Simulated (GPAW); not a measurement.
# AlGaN2 (P3m1) in GPAW: single point with LDA

Aim: the single point of AlGaN2 with LDA.

All numbers are computed with GPAW 26.7.0; they aren't measurements. Logs are shortened: lines on timing, memory, paths and dates and some standing lists are left out, and cuts for length are marked. The log counts tension as positive stress, the text compression.

## 1. Starting point

The structure is trigonal, space group P3m1 (No. 156). The conventional cell has a = 3.145 Å, b = 3.145 Å, c = 5.097 Å, α = 90.00°, β = 90.00°, γ = 120.00°. Ga (site symmetry 3m) has 4 N at 1.93 to 1.96 Å as nearest neighbours. Around Al (site symmetry 3m) lie 4 N at 1.89 to 1.90 Å. N (site symmetry 3m) is surrounded by 1 Al at 1.89 Å and 3 Ga at 1.93 Å. N (site symmetry 3m) is surrounded by 3 Al at 1.90 Å and 1 Ga at 1.96 Å.

The cell comes from a database or a generator and needn't be the stable form of this composition.

## 2. Single point, LDA

Contents of run.py:

```python
from ase import Atoms
from ase.dft.bandgap import bandgap
from ase.io import write
from ase.units import GPa
from gpaw import GPAW, PW

atoms = Atoms(['Ga', 'Al', 'N', 'N'],
              cell=[[3.1452826441, 0.0, 0.0],
                    [-1.572641322, 2.7238946718, 0.0],
                    [0.0, 0.0, 5.09689373]],
              scaled_positions=[[0.6666666667, 0.3333333333, 0.49717421],
                                [0.0, 0.0, 0.99926377],
                                [0.0, 0.0, 0.62815839],
                                [0.6666666667, 0.3333333333, 0.11180364]],
              pbc=True)

calc = GPAW(mode=PW(600),
            xc='LDA',
            kpts={'size': (8, 8, 4), 'gamma': True},
            occupations={'name': 'fermi-dirac', 'width': 0.05},
            nbands=18,
            maxiter=120,
            txt='gpaw.txt')
atoms.calc = calc
energy = atoms.get_potential_energy()
forces = atoms.get_forces()
stress = atoms.get_stress()
calc.write('gs.gpw')
write('result.traj', atoms)
print(f'Energy: {energy:.6f} eV')
print('Forces (eV/A):')
print(forces.round(4))
print('Stress (GPa):', (stress / GPa).round(3))
print('Fermi level:', round(calc.get_fermi_level(), 4), 'eV')
print(f'Gap: {bandgap(calc)[0]:.4f} eV, direct: {bandgap(calc, direct=True)[0]:.4f} eV')
```

Potentials or basis: the program's PAW data sets (release 1.2.1) made for this functional, pw.

Started as:

```console
$ OMP_NUM_THREADS=1 python run.py
```

gpaw.txt:

```text
__  _  _
 | _ |_)|_||  |
 |__||  | ||/\| - 26.7.0

Input parameters:
  mode=PW(ecut=600.0),
  kpts=MonkhorstPack(size=(8, 8, 4), gamma=True),
  maxiter=120,
  nbands=18,
  occupations=Occupations(name='fermi-dirac', width=0.05),
  xc=XC(name='LDA')

Diagonalizing LCAO Hamiltonian
Converting LCAO to pw mode

       Al

       N
            Ga

            N

Atoms  # Å, Bohr magnetons
|   | symbol |        x |        y |        z |    initial magnetic moments |
|---|--------|----------|----------|----------|-----------------------------|
| 0 |     Ga | 1.572641 | 0.907965 | 2.534044 | ( 0.0000,  0.0000,  0.0000) |
| 1 |     Al | 0.000000 | 0.000000 | 5.093141 | ( 0.0000,  0.0000,  0.0000) |
| 2 |      N | 0.000000 | 0.000000 | 3.201657 | ( 0.0000,  0.0000,  0.0000) |
| 3 |      N | 1.572641 | 0.907965 | 0.569851 | ( 0.0000,  0.0000,  0.0000) |

Unit cell  # Å
| periodic |         x |        y |        z |  lengths |     angles |
|----------|-----------|----------|----------|----------|------------|
|      yes |  3.145283 | 0.000000 | 0.000000 | 3.145283 |  90.000000 |
|      yes | -1.572641 | 2.723895 | 0.000000 | 3.145283 |  90.000000 |
|      yes |  0.000000 | 0.000000 | 5.096894 | 5.096894 | 120.000000 |

Number of symmetries: 6
Symmetry operations  # r_c * U_cc + t_c -> r_c
|   | kind |            matrix            |
|---|------|------------------------------|
| 0 |  σ   |  1, 1, 0,  0,-1, 0,  0, 0, 1 |
| 1 |  E   |  1, 0, 0,  0, 1, 0,  0, 0, 1 |
| 2 |  C3  |  0, 1, 0, -1,-1, 0,  0, 0, 1 |
| 3 |  σ   |  0,-1, 0, -1, 0, 0,  0, 0, 1 |
| 4 |  σ   | -1, 0, 0,  1, 1, 0,  0, 0, 1 |
| 5 |  C3  | -1,-1, 0,  1, 0, 0,  0, 0, 1 |

BZ-sampling:
  Number of BZ points: 256
  Number of IBZ points: 35

  Monkhorst-Pack size: [8, 8, 4]
  Monkhorst-Pack shift: [0.0625, 0.0625, 0.125]

K-points  # in reciprocal-cell coordinates
|     |                                coordinates |     weight |
|-----|--------------------------------------------|------------|
|   0 | (  0.00000000,   0.00000000,   0.00000000) | 0.00390625 |
|   1 | (  0.00000000,   0.00000000,   0.25000000) | 0.00781250 |
|   2 | (  0.00000000,   0.00000000,   0.50000000) | 0.00390625 |
|   3 | (  0.12500000,   0.00000000,  -0.25000000) | 0.02343750 |
|   4 | (  0.12500000,   0.00000000,   0.00000000) | 0.02343750 |
|   5 | (  0.12500000,   0.00000000,   0.25000000) | 0.02343750 |
|   6 | (  0.12500000,   0.00000000,   0.50000000) | 0.02343750 |
|   7 | (  0.25000000,  -0.12500000,   0.00000000) | 0.02343750 |
|   8 | (  0.25000000,  -0.12500000,   0.25000000) | 0.04687500 |
|   9 | (  0.25000000,  -0.12500000,   0.50000000) | 0.02343750 |
| ... |                                            |            |
|  34 | (  0.50000000,   0.50000000,   0.50000000) | 0.01171875 |

Plane wave coefficients: 1473
Cutoff: 600.0 eV

Spin-components: 1 (collinear spins)
Bands:           18
Projectors:      20
Spin-degeneracy: 2
Datatype:        complex128

Parallelization:
  kpt:    1
  domain: 1
  band:   1

Density:
  Valence electrons: 16.0
  Components: 1
  Grid points: [18 18 30]
  Charge: 0.0  # |e|

Potential:
  Grid points: [18 18 30]

species:
  Ga:
    name:    Gallium
    Z:       31.0
    valence: 3
    core:    28
    charge:  0.0  # [|e|]
    compensation charges:
      type: gauss
      rc: 0.37  # [Å]
      lmax: 2
    cutoffs:
      filter: 2.06  # [Å]
      core: 4.17  # [Å]
    projectors
    | kind |    occ | energy [eV] | rcut [Å] |
    |------|--------|-------------|----------|
    |   4s |  2.000 |      -9.167 |    1.164 |
    |   4p |  1.000 |      -2.734 |    1.164 |
    |    s |        |      18.045 |    1.164 |
    |    p |        |      24.478 |    1.164 |
    |    d |        |       0.000 |    1.164 |

    Using partial waves for Ga as LCAO basis

  Al:
    name:    Aluminium
    Z:       13.0
    valence: 3
    core:    10
    charge:  0.0  # [|e|]
    compensation charges:
      type: gauss
      rc: 0.34  # [Å]
      lmax: 2
    cutoffs:
      filter: 1.91  # [Å]
      core: 2.36  # [Å]
    projectors
    | kind |    occ | energy [eV] | rcut [Å] |
    |------|--------|-------------|----------|
    |   3s |  2.000 |      -7.830 |    1.085 |
    |   3p |  1.000 |      -2.783 |    1.085 |
    |    s |        |      19.382 |    1.085 |
    |    p |        |      24.428 |    1.085 |
    |    d |        |       0.000 |    1.085 |

    Using partial waves for Al as LCAO basis

  N:
    name:    Nitrogen
    Z:       7.0
    valence: 5
    core:    2
    charge:  0.0  # [|e|]
    compensation charges:
      type: gauss
      rc: 0.18  # [Å]
      lmax: 2
    cutoffs:
      filter: 1.11  # [Å]
      core: 0.96  # [Å]
    projectors
    | kind |    occ | energy [eV] | rcut [Å] |
    |------|--------|-------------|----------|
    |   2s |  2.000 |     -18.420 |    0.603 |
    |   2p |  3.000 |      -7.237 |    0.529 |
    |    s |        |       8.791 |    0.603 |
    |    p |        |      19.974 |    0.529 |
    |    d |        |       0.000 |    0.577 |

    Using partial waves for N as LCAO basis

Reference energy: -62328.226297  # eV

eigensolver:
  PPCG
  Converge bands: occupied
  niter=2

density mixing:
  MSR1-Mixer
  Pratt-step length: 0.05
  Maximum mixing coefficient: 0.75
  Old densities: 10
  SVD Regularization: 0.005
  Good broyden scale: 1.0
  Trust region scale: 1.0
  Backstep threshold: 4.0
  History deletion threshold: 6.0
  Fourier metric: weight=20.0, sigma=0.015

occupation numbers:
  Fermi-Dirac:
    width: 0.0500  # eV

poisson solver:
  ecut: 4800.0  # eV

xc functional:
  name: None

convergence criteria:
- Maximum [total energy] change in last 3 cyles: 0.0005 eV / valence electron
- Maximum integral of absolute [dens]ity change: 0.0001 electrons / valence electron
- Maximum integral of absolute [eigenst]ate change: 4e-08 eV^2 / valence electron
maximum number of iterations: 120

SCF iterations
|iter     | |      energy | eigst |  dens |
|---------|-|-------------|-------|-------|
|iter:   1| |  -33.863888 | -0.22 |       |
|iter:   2| |  -32.851658 | -1.85 | -0.56 |
|iter:   3| |  -29.970984 | -0.64 | -0.62 |
|iter:   4| |  -29.939454 | -2.89 | -1.27 |
|iter:   5| |  -29.931629 | -3.46 | -1.57 |
|iter:   6| |  -29.931480c| -4.77 | -2.56 |
|iter:   7| |  -29.931488c| -5.56 | -2.97 |
|iter:   8| |  -29.931481c| -6.12 | -3.28 |
|iter:   9| |  -29.931481c| -7.88c| -3.98 |
|iter:  10| |  -29.931481c| -8.13c| -4.66c|

Converged in 10 steps
Energy contributions relative to reference atoms: (reference = -62328.226297)

Energy contributions:
  Kinetic:          50.133498
  Coulomb:         -43.487117
  Zero:              0.034485
  External:          0.000000
  Xc:              -36.612347
  Entropy:          -0.000000
  Spinorbit:         0.000000
  ----------------------------
  Free energy:     -29.931481
  Extrapolated:    -29.931481

dipole moment: (-4.544866, -12.595916, 6.705102)  # |e|*Ang

Fermi level: 7.129
Eigenvalues  # (at kpt = [0.000, 0.000, 0.000])
| band index |      eig [eV] | occ [0-2] |
|------------|---------------|-----------|
|          0 |        -9.474 |     2.000 |
|          1 |        -7.125 |     2.000 |
|          2 |        -0.604 |     2.000 |
|          3 |         4.961 |     2.000 |
|          4 |         4.961 |     2.000 |
|          5 |         5.932 |     2.000 |
[... 8 lines left out ...]
|         14 |        18.188 |     0.000 |
|         15 |        18.188 |     0.000 |
|        ... |               |           |
|         17 |        20.843 |     0.000 |

Gap: 2.983 eV
Transition (v -> c):
  (s=0, k=0, n=7, [0.00, 0.00, 0.00]) -> (s=0, k=0, n=8, [0.00, 0.00, 0.00])
No difference between direct/indirect transitions

Forces  # eV/Ang
|        x |        y |        z |
|----------|----------|----------|
| -0.00000 |  0.00000 | -0.06080 |  # Ga   0
|  0.00000 |  0.00000 |  0.01335 |  # Al   1
| -0.00000 | -0.00000 |  0.28061 |  # N    2
|  0.00000 | -0.00000 | -0.23286 |  # N    3

Stress tensor  # eV/Ang^3
|         x |         y |         z |
|-----------|-----------|-----------|
|  0.042131 | -0.000000 |  0.000000 |
| -0.000000 |  0.042131 | -0.000000 |
|  0.000000 | -0.000000 |  0.044142 |

# Writing to gs.gpw (mode='')
```

Wall time 17 s (1 thread of Arm Neoverse V2, shared host); peak memory 0.16 GiB.

What came out:

```
Free energy            : -29.9315 eV
Pressure               : -6.9 GPa
Largest force          : 0.281 eV/Å
Band gap on the k mesh : 2.98 eV, direct
```

Forces on the atoms (eV/Å):
```
Ga   0.000  0.000 -0.061
Al   0.000  0.000  0.013
N    0.000  0.000  0.281
N    0.000  0.000 -0.233
```

Caveat: the cutoff is short for stress and forces, so pressures can be off by a GPa or more.
